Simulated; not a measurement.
## KMnF$_{3}$: a prediction, then the measurements

These are results of DFT PBE+U, scalar-relativistic, plane waves, PAW, not measurements.

Plane waves to 420 eV, a k mesh through Γ of 6×6×6 on the computed 5-atom cell and Gaussian smearing (0.02 eV); U_eff Mn 3.90 eV on the d shells (Löwdin-orthogonalised atomic orbitals); collinear spin from starting moments 0 4.69 0 0 0 μB.

Relaxed structure, symmetry kept:

```
K Mn F
1.0
     4.27701    0.00000    0.00000
     0.00000    4.27701    0.00000
     0.00000    0.00000    4.27701
K Mn F
1 1 3
Direct
  0.50000 0.50000 0.50000
  0.00000 0.00000 0.00000
  0.50000 0.00000 0.00000
  0.00000 0.50000 0.00000
  0.00000 0.00000 0.50000
```

```
Space group                                                                                                                                 : Pm-3m (No. 221)
Volume per atom                                                                                                                             : 105.6 bohr³
Kohn–Sham band gap                                                                                                                          : 2.70 eV, indirect from (-0.026, -0.500, -0.500) to Γ
Löwdin character of the top 1 eV of the valence band                                                                                        : Mn 3d 54 %, F 2p 44 %
Löwdin character of the lowest 1 eV of the conduction band                                                                                  : K 4s 50 %, Mn 4s 26 %, F 2s 17 %
Electron masses at the edge by Cartesian direction of the standard setting (m_e; degenerate bands sorted by energy; no spin-orbit coupling) : x: 0.50; y: 0.50; z: 0.50
Hole masses at the edge by Cartesian direction of the standard setting (m_e; degenerate bands sorted by energy; no spin-orbit coupling)     : x: over 30; y: 0.72; z: 0.72
Bulk modulus                                                                                                                                : 60 GPa
Its pressure derivative                                                                                                                     : 4.6
Bader charges (e)                                                                                                                           : K (1 in the cell) 0.89, Mn (1 in the cell) 1.62, F (3 in the cell) -0.84
Total moment                                                                                                                                : 5.00 μB per cell
Site moments (μB; atoms counted from 1 over the whole cell)                                                                                 : Mn (atom 2) 4.27, F (atom 3) 0.05, F (atom 4) 0.05, F (atom 5) 0.05
```

The state reached may not be the lowest one.

Only this magnetic start was tried.

**The experiment to reproduce.**

From a printed reference work, data compilation, for a bulk crystal of KMnF3 at 298 K: lattice constant a 4.19 Å.

Against the measured lattice constant a of KMnF3, 4.19 Å (298 K; a printed reference work, data compilation), the calculated 4.277 Å is off by +2.1 %. The measured value has few digits, which limits the comparison. The calculation is for 0 K without zero-point motion. The calculated magnetic order may not be the real one, and cell, gap and energy hang on it, so these differences aren't the functional's alone.

Symmetry holds off the tilts and polar distortions that many cubic perovskites undergo.

Cost: 11 runs of about 3.6 core-minutes in all, on Arm Neoverse V1 (shared hosts).